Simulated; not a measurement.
## LaNi4B

Level of theory: DFT, r²SCAN, scalar-relativistic, collinear spin; plane waves to 500 eV with PAW datasets, Γ-centred 6×6×4 mesh, 0.05 eV Gaussian smearing. The datasets are the program's generated set soft_2.

```
La Ni B
1.0
     5.07313    0.00000    0.00000
    -2.53657    4.39346    0.00000
     0.00000    0.00000    6.93582
La Ni B
2 8 2
Direct
  0.00000 0.00000 0.50000
  0.00000 0.00000 0.00000
  0.50000 0.00000 0.29461
  0.50000 0.50000 0.29461
  0.00000 0.50000 0.29461
  0.00000 0.50000 0.70539
  0.50000 0.50000 0.70539
  0.50000 0.00000 0.70539
  0.33333 0.66667 0.00000
  0.66667 0.33333 0.00000
  0.33333 0.66667 0.50000
  0.66667 0.33333 0.50000
```

The chain of runs began from a cell as deposited in COD, expanded in volume. The relaxed cell keeps the space group but stands far from the database's in volume, proportions or bond lengths, so the results may not describe the measured structure. The database's entry of this formula in the relaxed cell's space group, P6/mmm, has axes of 5.232 × 5.232 × 7.036 Å and 13.90 Å³/atom (2005), the relaxed one 5.073 × 5.073 × 6.936 Å and 12.88.

Magnetic state: non-magnetic, site spin moments none.

Cell and atoms are those of this level's equilibrium.

The cell has space group P6/mmm (read at 0.01 Å). In it the stress is -0.12, -0.12, -0.06, 0.00, 0.00, 0.00 GPa and the largest force component 0.002 eV/Å. Each change below starts from this cell, without further relaxation. Stress is in GPa, positive in compression, in the order xx, yy, zz, yz, xz, xy; energies are counted from the cell above and are free energies with the smearing's entropy, which match forces and stress in a metal.

Question: What happens when atom 2 (La) is moved by 0.12 Å along y?

Answer: The energy changes by 30.5 meV per cell, and the force on it along the shift is -0.510 eV/Å (−F/u = 4.25 eV/Å²). Stress: -0.02, 0.03, 0.01, 0.00, 0.00, 0.00.
```tsv
atom	Fx (eV/Å)	Fy	Fz
La1	0.000	-0.022	0.000
La2	0.000	-0.510	0.000
Ni3	0.000	0.000	-0.002
Ni4	0.033	0.058	0.007
Ni5	-0.033	0.058	0.007
Ni6	-0.033	0.058	-0.007
Ni7	0.033	0.058	-0.007
Ni8	0.000	0.000	0.002
Ni9	0.000	0.192	0.000
Ni10	0.000	0.169	0.000
B11	0.000	-0.029	0.000
B12	0.000	-0.033	0.000
```
In a harmonic crystal the energy would rise by −½F·u = ½ × 4.25 × 0.12² eV = 30.6 meV, which matches.

Question: What stress follows from an engineering strain of -1 % in zz, atoms carried along?

Answer: 0.98, 0.98, 2.79, 0.00, 0.00, 0.00 GPa; the energy changes by 13.0 meV per cell.
```tsv
atom	Fx (eV/Å)	Fy	Fz
La1	0.000	0.000	0.000
La2	0.000	0.000	0.000
Ni3	0.000	0.000	-0.019
Ni4	0.000	0.000	-0.019
Ni5	0.000	0.000	-0.019
Ni6	0.000	0.000	0.019
Ni7	0.000	0.000	0.019
Ni8	0.000	0.000	0.019
Ni9	0.000	0.000	0.000
Ni10	0.000	0.000	0.000
B11	0.000	0.000	0.000
B12	0.000	0.000	0.000
```
The change of the stress over the strain gives a clamped-atom stiffness of about 285 GPa for this component, a secant value that lies under the elastic constant in tension and over it in compression, by several per cent for each per cent of strain.
In a harmonic crystal the energy would rise by V(½Cε² − σ₀ε), with σ₀ the stress of the unstrained cell, = 13.1 meV, which matches.

Question: All atoms and the cell are disturbed at random:
```xyz
12
Lattice="5.0519 -0.0619 -0.0448 -2.5796 4.4307 0.0371 -0.0612 0.0232 6.9223" Properties=species:S:1:pos:R:3 pbc="T T T"
La    0.0000   -0.0055    3.4538
La   -0.1095    0.0238    0.0239
Ni    2.5110   -0.0678    2.0365
Ni    1.1846    2.1681    2.0053
Ni   -1.2372    2.2686    2.0632
Ni   -1.3084    2.1729    4.9246
Ni    1.2075    2.1919    4.8621
Ni    2.4973    0.0194    4.8585
Ni   -0.0249    2.9210   -0.0123
Ni    2.5107    1.4390   -0.0399
B    -0.0688    2.9248    3.5016
B     2.4517    1.5235    3.4425
```
Give the energy change, the stress and the forces.

Answer: 233.4 meV per cell; stress 1.74, 1.15, 1.24, -0.42, 1.41, 1.98 GPa.
| atom | Fx (eV/Å) | Fy | Fz |
| --- | --- | --- | --- |
| La1 | -0.259 | 0.140 | 0.114 |
| La2 | 0.503 | -0.163 | -0.170 |
| Ni3 | 0.129 | 0.859 | -0.068 |
| Ni4 | 0.551 | 0.075 | 0.134 |
| Ni5 | -1.138 | -0.717 | -0.201 |
| Ni6 | 0.017 | 0.528 | -0.165 |
| Ni7 | -0.069 | 0.106 | 0.292 |
| Ni8 | -0.112 | -0.451 | -0.153 |
| Ni9 | -0.203 | 0.106 | 0.126 |
| Ni10 | -0.123 | -0.016 | 0.364 |
| B11 | 0.219 | 0.247 | 0.102 |
| B12 | 0.485 | -0.714 | -0.375 |

For elements this heavy, spin–orbit coupling would shift levels and gaps; it isn't included here.

Cost: 4 timed runs behind this (inputs of 12 atoms) needed 19 s to 1.7 min of wall time each, on 4 threads of AMD EPYC 9B45 (Zen 5). Launch command: `dft run input.yaml --threads 4 --pin off --max-ram 8192MiB --backend cpu --events-out ev --progress --plain --runs-dir out`. The hosts were shared, and the program was a development build.
